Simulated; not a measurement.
# SiO2: substituted relatives

One table from this session's results is given with a row withheld; the runs are named, their logs left out.

Computed with an electronic-structure code (DFT r2SCAN, scalar-relativistic, plane waves, PAW, unless a step's input says otherwise).

2 further runs of the same task are left out: 2 set aside as unsound or not needed. Runs told in other sessions of the task aren't counted.

## The starting structure

Symmetry: Imma, No. 74, orthorhombic system. The conventional cell has a = 5.247 Å, b = 9.551 Å, c = 8.885 Å, α = 90.00°, β = 90.00°, γ = 90.00°. Si (site symmetry m) has 4 O at 1.60 to 1.61 Å in its first shell of neighbours. Around O (site symmetry mm2) lie 2 Si at 1.61 Å. Around O (site symmetry 2) lie 2 Si at 1.61 Å. O (site symmetry 2/m) has 2 Si at 1.60 Å in its first shell of neighbours.

Coordinates:

```
Si O
1.0
    -2.62355    4.77554    4.44230
     2.62355   -4.77554    4.44230
     2.62355    4.77554   -4.44230
Si O
4 8
Cartesian
  0.0000 0.8079 7.5060
  0.0000 5.5834 1.3786
  2.6235 3.9676 -3.0637
  2.6235 -0.8079 3.0637
  2.6235 -2.3878 3.3824
  0.0000 7.1633 1.0599
  1.3118 5.1846 2.2212
  1.3118 4.3665 -2.2212
  1.3118 -0.4091 2.2212
  -1.3118 5.1846 2.2212
  0.0000 0.0000 0.0000
  0.0000 4.7755 0.0000
```

It goes back to an entry of the Materials Project, which need not be the stable form.

It is the result of an earlier relaxation at this level (volume 18.55 Å³/atom; gap on the mesh: 6.18 eV).

Set-up of the first run:

Input file input.yaml:

```yaml
crystal:
  lattice:
    - [-2.597112651, 4.7274275863, 4.3975460148]
    - [2.597112651, -4.7274275863, 4.3975460148]
    - [2.597112651, 4.7274275863, -4.3975460148]
  atoms:
    - { symbol: P, position: [0.9294151599, 0.844827544, 0.0845876159] }
    - { symbol: P, position: [0.739760072, 0.155172456, 0.5845876159] }
    - { symbol: P, position: [0.0705848401, 0.155172456, 0.9154123841] }
    - { symbol: P, position: [0.260239928, 0.844827544, 0.4154123841] }
    - { symbol: O, position: [0.1307005234, 0.8807005234, 0.25] }
    - { symbol: O, position: [0.8692994766, 0.1192994766, 0.75] }
    - { symbol: O, position: [0.7928299686, 0.5, 0.7928299686] }
    - { symbol: O, position: [0.2071700314, 0.0, 0.7071700314] }
    - { symbol: O, position: [0.2071700314, 0.5, 0.2071700314] }
    - { symbol: O, position: [0.7928299686, 0.0, 0.2928299686] }
    - { symbol: O, position: [0.0, 0.0, 0.0] }
    - { symbol: O, position: [0.5, 0.0, 0.5] }
basis:
  ecutwfc: 500
kpoints:
  mp_grid: { grid: [4, 4, 4] }
hamiltonian:
  xc: r2scan
scf:
  occupations: { method: gaussian, width: 0.1 }
output:
  forces: true
  stress: true
  eigenvalues: true
```

Launch:

```console
$ dft run input.yaml --threads 2 --pin off --max-ram 5120MiB --backend cpu --events-out ev --progress --plain --runs-dir out
```

Steps of the session up to this table: Quick check of gap, pressure and forces (PO2); Rough relaxation on the coarse mesh (PO2); Relaxing cell and atoms (PO2).

One table of the session follows, with a row left open; its other results are not shown here.

Lengths are those of the vectors of the cell that was run:

```
           swap  volume (Å³/atom)   a (Å)   b (Å)   c (Å)  ΔH_f (eV/atom)
           none             18.55   7.030   7.030   7.030          -3.001
O → Se, Si → Sn             55.68  10.088  10.088  10.088          -0.029
         Si → C             10.99   5.907   5.907   5.907          -0.529
         Si → P                 ?       ?       ?       ?               ?
```

Q: Estimate the row for Si → P from the others.

The run gave: volume (Å³/atom): 15.94; a (Å): 6.895; b (Å): 6.895; c (Å): 6.895; ΔH_f (eV/atom): -1.350. In the column «volume (Å³/atom)» it lies between Si → C (10.99) and none (18.55).

Lengths are those of the computed cell. Formation energies count from the elements' standard states in the same functional (gases as molecules), at zero temperature and without zero-point motion. Rows of earlier swaps come from the sessions before.

Limits of these values: Spin polarisation is off in the runs that give these values; a magnetic solution could lie lower.

Run times: 7 of the runs behind this (inputs of 12 atoms) needed 14 s to 14 min of wall time each (median 48 s), on 2 threads of AMD EPYC 9R45 (Zen 5) or virtual AMD Turin (Zen 5). Of these: r2SCAN single point, 14 s; r2SCAN cell relaxation (5 runs), 44 s to 14 min each. Each time covers all that its run computed. The hosts were shared with other jobs. The program was a development build.
